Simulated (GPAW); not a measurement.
Crystal: GaP.

```
Ga P
1.0
     3.84172    0.00000    0.00000
    -1.92086    3.32703    0.00000
     0.00000    0.00000    6.33293
Ga P
2 2
Direct
  0.33333 0.66667 0.00005
  0.66667 0.33333 0.50005
  0.33333 0.66667 0.37395
  0.66667 0.33333 0.87395
```

Measurements of this composition are mostly on another form, of space group No. 216.

| Item | Value |
| --- | --- |
| Program | GPAW 26.7.0 |
| Task | relaxation of cell and atoms |
| Functional | OLYP |
| Potentials or basis | PAW data sets generated in the run's folder for this functional |
| Cutoff | 600 eV |
| Basis | pw |
| k mesh | 6 × 6 × 3 |
| Occupations | fermi-dirac, width 0.05 eV |
| Spin | no spin polarisation |

At the start: pressure 5.7 GPa; volume 20.24 Å³/atom.

**Question.** Where does the relaxation end?

**Answer.** Over 9 steps the energy falls by 23.1 meV/atom and the volume is 21.61 Å³/atom (+6.8 %); space group P6_3mc (No. 186, to 0.05 Å).

The path:
| step | energy change (eV) | largest force (eV/Å) | pressure (GPa) | volume (Å³) |
| --- | --- | --- | --- | --- |
| 1 | 0.0000 | 0.0044 | 5.66 | 80.94 |
| 2 | -0.0206 | 0.0014 | 4.91 | 81.57 |
| 3 | -0.0918 | 0.0239 | 0.35 | 86.06 |
| 4 | -0.0923 | 0.0185 | 0.02 | 86.44 |
| 5 | -0.0923 | 0.0132 | -0.01 | 86.48 |
| 6 | -0.0924 | 0.0025 | -0.03 | 86.51 |
| 7 | -0.0924 | 0.0038 | -0.02 | 86.50 |
| 8 | -0.0924 | 0.0069 | 0.00 | 86.47 |
| 9 | -0.0924 | 0.0067 | 0.01 | 86.46 |

Final structure:
```
CELL_PARAMETERS angstrom
3.93046 0.00000 0.00000
-1.96523 3.40388 0.00000
0.00000 0.00000 6.46211
ATOMIC_POSITIONS crystal
Ga 0.33333 0.66667 0.99970
Ga 0.66667 0.33333 0.49970
P 0.33333 0.66667 0.37430
P 0.66667 0.33333 0.87430
```

Caveat: the data sets keep Ga 3d, Li 1s and Be 1s frozen, and some such compounds lay over 1.5 % in volume off other programs; the real-space grid changes only in steps as the cell moves; an odd mesh through Γ misses points on the zone boundary, where band edges often lie.

Time and hardware: the OLYP cell relaxation behind this (4 atoms in its input) took 1.7 min (wall time) on one thread of Arm Neoverse V2. The host was shared, so the time is rough.
